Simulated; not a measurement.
A plane-wave DFT run (scalar-relativistic PAW potentials unless the input names others): input and command.

```yaml
crystal:
  lattice:
    - [3.1030158767, -1.7895571039, -0.3691538944]
    - [3.1030158767, 1.7895571039, -0.3691538944]
    - [-3.2623310078, 0.0, 5.4540706968]
  atoms:
    - { symbol: Na, position: [0.9907227882, 0.9907227882, 0.4800019781] }
    - { symbol: C, position: [0.9978585431, 0.9978585431, 0.9923235387] }
    - { symbol: "N", position: [0.1682242281, 0.1682242281, 0.227009902] }
    - { symbol: O, position: [0.8230710004, 0.855333188, 0.7634180494] }
basis:
  ecutwfc: 420
kpoints:
  mp_grid: { grid: [8, 8, 6] }
hamiltonian:
  xc: pbe
  dispersion: d3bj
scf:
  occupations: { method: cold, width: 0.3 }
  algorithm: density_mixing
output:
  forces: true
  eigenvalues: true
  stress: true
```

```bash
dft run input.yaml --threads 1 --pin off --max-ram 2560MiB --backend cpu --events-out ev --progress --plain --runs-dir out
```

Abridged log:
```
Pseudopotentials: kind: paw
Pseudopotential: Na, paw, valence charge 9, recommended cutoff 420 eV (normal)
Pseudopotential: C, paw, valence charge 4, recommended cutoff 420 eV (normal)
Pseudopotential: N, paw, valence charge 5, recommended cutoff 420 eV (normal)
Pseudopotential: O, paw, valence charge 6, recommended cutoff 420 eV (normal)
Functional definition: PBE
Crystal: 4 atoms, lattice volume = 56.263 Å³
Basis set: ecut = 420 eV, 1079 PW (Γ), exchange–correlation on 50×50×90 points (8 copies of the dense FFT grid, shifted against one another)
Bands: 16, of which v1, the nominal top of the filled ones, is band 12 counted from 1 (11 counted from 0)
Symmetry: 1 space group operations
Space group: P1 (ITA 1), of the structure as read, at distance tolerance 3.8e-5 Å
k-points: 196 of 384 (time reversal used)
Initial density: superposition of atomic densities (neutral atoms: chi_scale 0, normalization atom), corrected by the library's trained network
Initial wavefunctions: pseudopotential atomic-orbital guess
Functional: x = pbe(κ = 0.804, μ = 0.21951497), c = pbe(β = 0.06672455)
SCF iter   1: F=—  HF=-2690.404395 eV  |F-HF|=—  |Δ(HF+E_count)|=         —  Δρ=1.67e-3  dr2=1.10e-3  ethr=1.77e-3  ⟨swp⟩=5.4  Hψ=15365  notcnv=0
SCF iter   2: F=—  HF=-2690.406741 eV  |F-HF|=—  |Δ(HF+E_count)|=   2.35e-3  S|Δr|=    0.00e0  Δρ=1.12e-3  dr2=5.28e-4  ethr=4.59e-6  ⟨swp⟩=2.6  Hψ=6763  notcnv=0
SCF iter   3: F=—  HF=-2690.407069 eV  |F-HF|=—  |Δ(HF+E_count)|=   3.28e-4  S|Δr|=    0.00e0  Δρ=5.91e-4  dr2=1.61e-4  ethr=2.20e-6  ⟨swp⟩=2.0  Hψ=4516  notcnv=0
SCF iter   4: F=—  HF=-2690.407310 eV  |F-HF|=—  |Δ(HF+E_count)|=   2.41e-4  S|Δr|=    0.00e0  Δρ=2.71e-4  dr2=2.46e-5  ethr=6.70e-7  ⟨swp⟩=2.0  Hψ=3405  notcnv=0
SCF iter   5: F=—  HF=-2690.407421 eV  |F-HF|=—  |Δ(HF+E_count)|=   1.11e-4  S|Δr|=    0.00e0  Δρ=8.09e-5  dr2=2.55e-6  ethr=1.02e-7  ⟨swp⟩=2.0  Hψ=4313  notcnv=0
SCF iter   6: F=-2690.407431 eV  HF=-2690.407431 eV  |F-HF|=6.03e-7  |Δ(HF+E_count)|=   9.84e-6  S|Δr|=    0.00e0  Δρ=2.32e-5  dr2=9.51e-8  ethr=4.17e-10  ⟨swp⟩=3.9  Hψ=14030  notcnv=0
SCF 1 converged in 6 iterations: F = -2690.407431 eV  dr2 = 9.51e-8
SCF converged after 6 iterations
Stability not checked: this state was not tested for a lower state beside it, because cold or Methfessel-Paxton smearing, or corrected tetrahedra, fill the levels in a way that the test cannot read (fill_not_monotonic; see scf.lower_state_search)
Free energy (F): -2690.407431 eV
Harris-Foulkes:  -2690.407431 eV  (|F-HF|=6.03e-7)
Internal energy: -2690.407431 eV  (E = F + TS)
E sigma→0 (E₀):  -2690.407431 eV
Fermi energy:    3.877205 eV
Step filling:    the computed levels leave a gap of 4.3787 eV = 14.6 smearing widths at the electron count; against every level under it full and every level over it empty, smearing changes F+E_penalty+E_count by -1.57e-26 meV and its σ→0 estimate by -3.29e-24 meV
  E_disp       = -0.485372  (pairwise vdW)
--- Forces (eV/Å), atoms counted from 1 ---
  atom   1  Na     0.00730106     0.02291322    -0.13687787
  atom   2  C      1.38718410     0.09969611     5.31262491
  atom   3  N      0.00999001    -0.18959822     0.63740570
  atom   4  O     -1.40450628     0.06694963    -5.81338251
--- Stress (GPa, compression-positive) ---
        0.699733      -0.225194       4.216350
       -0.225190      -0.202336      -1.094145
        4.216324      -1.094162      20.029753
  P = ⅓ Tr σ = 6.8424 GPa (68.424 kbar)
```

Apart from outputs and empty bands, the input differs from a reference run on usual settings in scf.occupations.method: "gaussian" → "cold"; scf.occupations.width: 0.05 → 0.3; scf.algorithm: not typed → "density_mixing". The reference, at the same geometry (not necessarily relaxed), gave pressure 6.84 GPa, largest force 5.981 eV/Å, gap on the mesh 4.38 eV. This run converged in 6 SCF iterations (reference: 6) with an energy at zero smearing within 0.01 meV/atom of the reference's, pressure 6.84 GPa, largest force 5.981 eV/Å, gap on the mesh 4.38 eV.

The run took 12 s on 1 thread of Arm Neoverse V2 (shared host), peak memory 0.45 GiB.